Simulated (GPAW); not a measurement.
SbAs:

```
Sb As
1.0
     2.03271    1.17359    3.71659
    -2.03271    1.17359    3.71659
     0.00000   -2.34718    3.71659
Sb As
1 1
Direct
  0.77090 0.77090 0.77090
  0.22910 0.22910 0.22910
```

The cell is a database's computed one.

```yaml
Program: GPAW 26.7.0
Task: relaxation of cell and atoms
Functional: LDA
Potentials_or_basis: the program's PAW data sets (release 1.2.1) made for this functional
Cutoff: 600 eV
Basis: pw
k_mesh: 8 × 8 × 8
Occupations: fermi-dirac, width 0.05 eV
Spin: no spin polarisation
```

At the start: pressure -3.2 GPa; volume 26.60 Å³/atom.

Q: How do energy, volume and symmetry change on relaxing?

A: Over 11 steps the energy falls by 26.4 meV/atom and the volume is 24.42 Å³/atom (-8.2 %); space group R3m (No. 160, to 0.05 Å).

Step by step:
| step | energy change (eV) | largest force (eV/Å) | pressure (GPa) | volume (Å³) |
| --- | --- | --- | --- | --- |
| 1 | 0.0000 | 0.0071 | -3.22 | 53.20 |
| 2 | -0.0109 | 0.0621 | -2.57 | 52.59 |
| 3 | -0.0312 | 0.3053 | 0.23 | 50.20 |
| 4 | -0.0340 | 0.2726 | 0.26 | 50.04 |
| 5 | -0.0471 | 0.0109 | 0.22 | 48.91 |
| 6 | -0.0478 | 0.0538 | 0.09 | 48.86 |
| 7 | -0.0489 | 0.0912 | -0.05 | 48.81 |
| 8 | -0.0506 | 0.1100 | -0.18 | 48.78 |
| 9 | -0.0521 | 0.0770 | -0.22 | 48.80 |
| 10 | -0.0527 | 0.0287 | -0.10 | 48.82 |
| 11 | -0.0528 | 0.0013 | 0.00 | 48.84 |

Final structure:
```yaml
crystal:
  lattice:
    - [2.01503, 1.16338, 3.47242]
    - [-2.01503, 1.16338, 3.47242]
    - [0.00000, -2.32675, 3.47242]
  atoms:
    - { symbol: Sb, position: [0.76636, 0.76636, 0.76636] }
    - { symbol: As, position: [0.23364, 0.23364, 0.23364] }
```

Caveat: the real-space grid changes only in steps as the cell moves.

The LDA cell relaxation behind this (2 atoms in its input) took 6.4 min (wall time) on one thread of Arm Neoverse V1. The host was shared with other jobs, which can slow a run.
